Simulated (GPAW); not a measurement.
MoP:

```
Mo P
1.0
     3.22300    0.00000    0.00000
    -1.61150    2.79120    0.00000
     0.00000    0.00000    3.19100
Mo P
1 1
Direct
  0.00000 0.00000 0.00000
  0.33333 0.66667 0.50000
```

```yaml
Program: GPAW 26.7.0
Task: relaxation of cell and atoms
Functional: RPBE
Potentials_or_basis: the program's PAW data sets (release 1.2.1) made for this functional
Cutoff: 600 eV
Basis: pw
k_mesh: 10 × 10 × 8
Occupations: fermi-dirac, width 0.05 eV
Spin: no spin polarisation
```

At the start: pressure 6.2 GPa; volume 14.35 Å³/atom.

Task: Where does the relaxation end?

Result: Over 19 steps the energy falls by 7.8 meV/atom and the volume is 14.76 Å³/atom (+2.8 %); space group P-6m2 (No. 187, to 0.05 Å).

Step by step:
| step | energy change (eV) | largest force (eV/Å) | pressure (GPa) | volume (Å³) |
| --- | --- | --- | --- | --- |
| 1 | 0.0000 | 0.0000 | 6.17 | 28.71 |
| 2 | -0.0078 | 0.0000 | 4.22 | 28.95 |
| 3 | -0.0146 | 0.0000 | 1.08 | 29.35 |
| 4 | -0.0134 | 0.0000 | -2.10 | 29.81 |
| 5 | -0.0137 | 0.0000 | -1.94 | 29.79 |
| 6 | -0.0142 | 0.0000 | -1.64 | 29.74 |
| 7 | -0.0148 | 0.0000 | -1.21 | 29.68 |
| 8 | -0.0153 | 0.0000 | -0.69 | 29.61 |
| 9 | -0.0156 | 0.0000 | -0.11 | 29.54 |
| 10 | -0.0155 | 0.0000 | 0.47 | 29.46 |
| 11 | -0.0155 | 0.0000 | 0.46 | 29.46 |
| 12 | -0.0155 | 0.0000 | 0.44 | 29.47 |
| 13 | -0.0155 | 0.0000 | 0.42 | 29.47 |
| 14 | -0.0155 | 0.0000 | 0.38 | 29.47 |
| 15 | -0.0156 | 0.0000 | 0.34 | 29.48 |
| 16 | -0.0156 | 0.0000 | 0.30 | 29.49 |
| 17 | -0.0156 | 0.0000 | 0.25 | 29.49 |
| 18 | -0.0156 | 0.0000 | 0.19 | 29.50 |
| 19 | -0.0156 | 0.0000 | 0.11 | 29.51 |

Final structure:
```
CELL_PARAMETERS angstrom
3.25857 0.00000 0.00000
-1.62928 2.82200 0.00000
0.00000 0.00000 3.20929
ATOMIC_POSITIONS crystal
Mo 0.00000 0.00000 0.00000
P 0.33333 0.66667 0.50000
```

Caveat: the real-space grid changes only in steps as the cell moves.

Cost: the RPBE cell relaxation behind this (2 atoms in its input) took 4.6 min of wall time on one thread of Arm Neoverse V1. The host was shared with other jobs.
